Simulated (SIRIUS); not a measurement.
ThAs in SIRIUS: convergence with wave cutoff

Input of the first run (wave cutoff 419.1 eV); the others differ in this setting and in those tied to it:

sirius.json

```json
{
  "control": {
    "processing_unit": "cpu",
    "verbosity": 2,
    "num_bands_to_print": 32,
    "print_forces": true,
    "print_stress": true
  },
  "parameters": {
    "electronic_structure_method": "pseudopotential",
    "xc_functionals": ["XC_GGA_X_PBE_SOL", "XC_GGA_C_PBE_SOL"],
    "gk_cutoff": 5.55,
    "pw_cutoff": 11.1,
    "ngridk": [4, 4, 4],
    "shiftk": [0, 0, 0],
    "smearing": "methfessel_paxton",
    "smearing_width": 0.0018374661,
    "num_bands": 32,
    "num_mag_dims": 0,
    "num_dft_iter": 100,
    "energy_tol": 1e-08,
    "density_tol": 1e-06
  },
  "iterative_solver": {
    "type": "davidson",
    "min_tolerance": 1e-10
  },
  "mixer": {
    "type": "anderson",
    "beta": 0.7,
    "max_history": 8
  },
  "settings": {
    "tol_ne": 1e-10
  },
  "unit_cell": {
    "lattice_vectors": [
      [0.0, 5.642722208133, 5.642722208133],
      [5.642722208133, 0.0, 5.642722208133],
      [5.642722208133, 5.642722208133, 0.0]
    ],
    "atom_coordinate_units": "lattice",
    "atom_types": ["Th", "As"],
    "atom_files": {
      "As": "As.json",
      "Th": "Th.json"
    },
    "atoms": {
      "Th": [
        [0.0, 0.0, 0.0]
      ],
      "As": [
        [0.5, 0.5, 0.5]
      ]
    }
  }
}
```

Potentials or basis: PseudoDojo 0.4.1 PBEsol standard (scalar relativistic) with in-house norm-conserving actinide files, PBEsol (scalar relativistic).

Command:

```console
$ upf_to_json As.upf
$ upf_to_json Th.upf
$ OMP_NUM_THREADS=1 sirius.scf --input=sirius.json --output=out.json --task=0
```

Hardware: 1 thread of Arm Neoverse V1, with other jobs on the host.

| wave cutoff | pressure (GPa) | SCF cycles | CPU time (s) | peak memory (GiB) |
| --- | --- | --- | --- | --- |
| 419.1 eV | -2658.16 | 20 | 14 | 0.26 |
| 603.5 eV | -977.60 | 21 | 24 | 0.28 |
| 821.4 eV | -171.72 | 20 | 40 | 0.3 |
| 1072.9 eV | -21.20 | 20 | 48 | 0.36 |
| 1357.8 eV | -3.13 | 21 | 77 | 0.43 |
| 1676.4 eV | -1.62 | 21 | 100 | 0.54 |
| 2215.2 eV | -1.62 | 21 | 170 | 0.75 |
| 2833 eV | -1.61 | 21 | 230 | 1 |

Against the tightest run, the pressure stays within 0.1 GPa from 1676.4 eV on. The tightest run that finished is the yardstick and may itself not be fully converged.

Caveat, for the tightest run too: the k mesh is coarse (spacing up to 0.46 Å⁻¹), so the values aren't converged; this version's Methfessel-Paxton entropy term is faulty, so the free energy in the log is wrong and no energy is listed.
